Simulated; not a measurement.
BN: the effect of functional

The system is BN.

```
N B
1.0
     1.24272    0.71749    3.35030
    -1.24272    0.71749    3.35030
     0.00000   -1.43497    3.35030
N B
1 1
Direct
  0.66724 0.66724 0.66724
  0.00033 0.00033 0.00033
```

The cell is a database's computed one.

The cell isn't the ideal one: volume scaled by 0.98.

Alike in all runs:

| Item | Value |
| --- | --- |
| Program | unnamed code |
| Task | single point |
| Potentials or basis | all-electron LAPW, scalar-relativistic |
| Basis error allowed | 0.001 eV/atom |
| k mesh | 12 × 12 × 12 |
| Occupations | fermi-dirac, width 0.05 eV |
| Spin | no spin polarisation |

One run gave: gap on the mesh 4.21 eV; pressure 5.8 GPa. Which functional did it use?
A. PBEsol
B. r2SCAN
C. LDA

A.

```csv
functional,cutoff,gap on the mesh (eV),pressure (GPa)
LDA,534 eV (chosen from the basis error),4.12,0.8
PBEsol,532 eV (chosen from the basis error),4.21,5.8
r2SCAN,532 eV (chosen from the basis error),4.82,4.8
```

A k mesh can miss the band edges.

Runs at the PBE level aren't shown here.

Wall times with 2 atoms in the input: LDA single point, 39 s on one thread of Arm Neoverse V1; r2SCAN single point, 42 s on one thread of Arm Neoverse V1; PBEsol single point, 62 s on one thread of Arm Neoverse N1. Each time covers all that its run computed. The hosts were shared with other jobs. The program was a development build.
